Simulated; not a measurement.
How much do the gradients of CaMgAsO₄F depend on the method?

Cell: a COD entry whose atoms were relaxed with PBE, the cell held.

Space group C2/c (No. 15); a = 6.6880, b = 8.9440, c = 7.0446 Å, β = 113.15°.

```csv
site,Wyckoff,site symmetry,x,y,z
Ca,4e,2,0.5000,0.1662,0.7500
Mg,4a,-1,0.5000,0.5000,0.4999
As,4e,2,0.5000,0.8208,0.7499
O7,8f,1,0.6781,0.9383,0.9272
O9,8f,1,0.3836,0.2860,0.3800
F,4e,2,0.5000,0.4167,0.7499
```

One atom of each set is listed; the run and its k-mesh use a cell of 16 atoms with edges of 5.58, 5.58, 7.04 Å.

First run. Computed with an electronic-structure code: DFT, PBE, plane waves and PAW, scalar-relativistic, 420 eV cutoff, Γ-centred 5×5×4 k-points, Fermi–Dirac smearing 0.02 eV.

```tsv
site	V_zz (10²¹ V/m²)	η
Ca	4.74	0.21
Mg	-1.30	0.43
As	1.37	0.67
O7	12.37	0.03
O9	12.57	0.04
F	-3.76	0.56
```

Second run. The same atoms and settings, except that the functional is r2SCAN and the cutoff is 500 eV.

(1) What does the second run give?

## Answers

(1) 

| site | V_zz | η | change of V_zz |
| --- | --- | --- | --- |
| Ca | 4.92 | 0.18 | +0.18 |
| Mg | -1.33 | 0.43 | -0.03 |
| As | 1.48 | 0.67 | +0.11 |
| O7 | 12.65 | 0.02 | +0.28 |
| O9 | 12.86 | 0.03 | +0.29 |
| F | -3.57 | 0.57 | +0.19 |

The largest change of V_zz is on O9, from 12.57 to 12.86. In per cent, |V_zz| changes by +4 on Ca, +3 on Mg, +8 on As, +2 on O, -5 on F (all sites that start above 0.5).

For the second run: The largest force is 0.6 eV/Å, so the atoms aren't at the calculated equilibrium and relaxing them would move these values.

Cost: of two timed runs behind this (inputs of 16 atoms), the shorter took 2.1 min of wall time and the longer 3.8 min, on one thread of Arm Neoverse V2. Launch command: `dft run input.yaml --threads 1 --pin off --max-ram 3072MiB --backend cpu --events-out ev --progress --plain --runs-dir out`. The hosts were shared, and the program was a development build.
